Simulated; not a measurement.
## Cu3Pd: relaxation of cell and atoms with RPBE

Crystal: Cu3Pd.

```
Pd Cu
1.0
     3.69000    0.00000    0.00000
     0.00000    3.69000    0.00000
     0.00000    0.00000    3.69000
Pd Cu
1 3
Direct
  0.00000 0.00000 0.00000
  0.50000 0.50000 0.00000
  0.50000 0.00000 0.50000
  0.00000 0.50000 0.50000
```

```
Program             : unnamed code
Task                : relaxation of cell and atoms
Functional          : RPBE
Potentials or basis : built-in PAW
Cutoff              : 420 eV (not typed: the program's choice for these potentials)
k mesh              : 7 × 7 × 7
Occupations         : fermi-dirac, width 0.05 eV
Spin                : no spin polarisation
```

```json
{
  "Relaxed volume": "13.31 Å³/atom",
  "Relaxed cell": "a = 3.762 Å, b = 3.762 Å, c = 3.762 Å, α = 90.00°, β = 90.00°, γ = 90.00°",
  "Space group after relaxing (to 0.05 Å)": "Pm-3m (No. 221)",
  "Energy gained by relaxing": "19.6 meV/atom",
  "Ionic steps": "7",
  "Pressure after relaxing": "0.0 GPa",
  "Band gap on the k mesh": "none (metal or under the smearing width)"
}
```

Step by step:
```csv
step,energy change (eV),largest force (eV/Å),volume (Å³)
1,0.0000,0.0000,50.24
2,-0.0701,0.0000,52.32
3,-0.0765,0.0000,53.17
4,-0.0765,0.0000,53.28
5,-0.0784,0.0000,53.28
6,-0.0784,0.0000,53.25
7,-0.0783,0.0000,53.25
```

Final structure:
```
CELL_PARAMETERS angstrom
3.76227 0.00000 0.00000
0.00000 3.76227 0.00000
0.00000 0.00000 3.76227
ATOMIC_POSITIONS crystal
Pd 0.00000 0.00000 0.00000
Cu 0.50000 0.50000 0.00000
Cu 0.50000 0.00000 0.50000
Cu 0.00000 0.50000 0.50000
```

Levels at points of the mesh, in eV from the Fermi level:
```tsv
k point	band 35	band 36	band 37	band 38	band 39	band 40
(0.00, 0.00, 0.00)	-0.44	-0.44	-0.44	2.10	2.10	2.10
```

It took 11 s on 2 threads of Arm Neoverse V1, on a shared host, peak memory 0.36 GiB.

Caveat: the plane-wave basis is chosen anew once the cell has moved, so the energies of steps on either side of that aren't comparable; the PAW data sets come from PBE, with cores solved anew for the run's functional, which leaves a small shift of forces and pressure. RPBE and its kin give volumes clearly too large for solids.
